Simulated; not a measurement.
**Sensitivity of the gradients in Hg3Te2Br2 to the input**

This input was run with an electronic-structure code:

```yaml
crystal:
  lattice:
    - [-4.8772212533, 4.8772212533, 4.8772212533]
    - [4.8772212533, -4.8772212533, 4.8772212533]
    - [4.8772212533, 4.8772212533, -4.8772212533]
  atoms:
    - { symbol: Hg, position: [0.94291165, 0.19291165, 0.75] }
    - { symbol: Hg, position: [0.25, 0.55708835, 0.30708835] }
    - { symbol: Hg, position: [0.30708835, 0.25, 0.55708835] }
    - { symbol: Hg, position: [0.75, 0.94291165, 0.19291165] }
    - { symbol: Hg, position: [0.19291165, 0.75, 0.94291165] }
    - { symbol: Hg, position: [0.55708835, 0.30708835, 0.25] }
    - { symbol: Te, position: [0.5, 0.0, 0.95068654] }
    - { symbol: Te, position: [0.0, 0.95068654, 0.5] }
    - { symbol: Te, position: [0.54931346, 0.54931346, 0.54931346] }
    - { symbol: Te, position: [0.95068654, 0.5, 0.0] }
    - { symbol: Br, position: [0.5, 0.0, 0.47561581] }
    - { symbol: Br, position: [0.0, 0.47561581, 0.5] }
    - { symbol: Br, position: [0.47561581, 0.5, 0.0] }
    - { symbol: Br, position: [0.02438419, 0.02438419, 0.02438419] }
kpoints:
  mp_grid: { grid: [4, 4, 4] }
scf:
  occupations: { method: gaussian, width: 0.025 }
hamiltonian:
  xc: pbe
  pseudopotentials: { kind: paw }
output:
  forces: true
  stress: true
  populations: true
  efg:
    quadrupole_moments_barn: { Hg: 0.387, Br: 0.2579 }
    contact_densities: true
```

It converged. Of its output the block on the nuclei alone is shown, without the SCF iterations, energies, forces and stress (one atom of each set):

```
--- PAW observables at the nuclei: V_zz in 10²¹ V/m², potentials from the cell's mean, atoms counted from 1 ---
  atom   1  Hg V_zz =   -42.589992   η = 0.1951   by run symmetry: allowed   C_q = -398.5409 MHz
            electrostatic potential = -16787.169437 V   contact ρ = 14129363.546136 e/Å³
  atom   7  Te V_zz =   -13.010991   η = 0.0000   by run symmetry: allowed
            electrostatic potential = -8645.791399 V   contact ρ = 1468749.826035 e/Å³
  atom  11  Br V_zz =   -10.343746   η = 0.0000   by run symmetry: allowed   C_q = -64.5035 MHz
            electrostatic potential = -4909.790320 V   contact ρ = 293245.359609 e/Å³
```

**Question.** Can these gradients be trusted, and how do they compare with a run on standard settings?

**Answer.** They agree with the standard run. Against the standard input the change is `scf.occupations.method`: fermi_dirac → gaussian; `scf.occupations.width`: 0.02 → 0.025. A site carries the number of its first atom; V_zz in 10²¹ V/m².

| site | atom | V_zz standard | η standard | V_zz here | η here |
| --- | --- | --- | --- | --- | --- |
| Hg | 1 | -42.6 | 0.20 | -42.6 | 0.20 |
| Te | 7 | -13.01 | 0.00 | -13.01 | 0.00 |
| Br | 11 | -10.34 | 0.00 | -10.34 | 0.00 |

All printed values agree. The gap of 1.9 eV is far wider than the smearing, so the levels stay full or empty whatever the smearing's form; with a small gap this would fail. SCF iterations: 7 and 7.

On the reference run: Spin–orbit coupling is left out, which by the program's warning shifts gradients at and beside Hg by some per cent, and by up to a factor of two.

Of two timed runs behind this (inputs of 14 atoms), the shorter took 54 s of wall time and the longer 55 s, on one thread of Arm Neoverse V2. Launch command: `dft run input.yaml --threads 1 --pin off --max-ram 2560MiB --backend cpu --events-out ev --progress --plain --runs-dir out`. The hosts were shared, and the program was a development build.
